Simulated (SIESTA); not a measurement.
Crystal: ZrPbO3.

```
CELL_PARAMETERS angstrom
4.13400 0.00000 0.00000
0.00000 2.94500 2.94850
0.00000 -2.94500 2.94850
ATOMIC_POSITIONS crystal
Pb 0.00000 0.00000 0.00000
Zr 0.50000 0.53100 0.53100
O 0.00000 0.52000 0.52000
O 0.50000 0.03800 0.51800
O 0.50000 0.51800 0.03800
```

Base run:

```yaml
Program: SIESTA 5.4.2
Functional: PBEsol
Potentials_or_basis: PseudoDojo 0.4 standard (PBEsol files)
Basis: DZP (energy shift 0.003 Ry; two zetas on semicore shells)
Grid_cutoff: 800 Ry
Energy_shift: 0.003 Ry
k_mesh: 7 × 7 × 7
Occupations: fermi-dirac, width 0.05 eV
Spin: no spin polarisation
```

Its results: band gap on the k mesh 2.56 eV, indirect (least direct gap 2.66 eV); pressure 1.3 GPa; largest force 0.988 eV/Å.

Problem. The run is repeated on the same cell with these changes: functional from PBEsol to LDA; potentials or basis from PseudoDojo 0.4 standard (PBEsol files) to PseudoDojo 0.4 standard (LDA files). What comes out?

Solution. Band gap on the k mesh 2.54 eV, indirect (least direct gap 2.65 eV); pressure -2.6 GPa; largest force 0.982 eV/Å.

Caveats: spin-orbit coupling is left out, which as a rule narrows the gap of such compounds by several tenths of an eV; the mesh misses the band edges, which the band path finds closer together; the basis of atomic orbitals isn't converged, which shifts pressures, moduli and gaps.

Not every run made on this cell is shown here.

Wall times with 5 atoms in the input: LDA band structure, 2 min; PBEsol band structure, 2.1 min. They ran on one thread of Intel Xeon Platinum 8488C (Sapphire Rapids). Launch command: `siesta < ZrPbO3.fdf > ZrPbO3.out 2>&1`. The times give a sense of scale, and aren't a controlled comparison. The hosts were shared with other jobs.
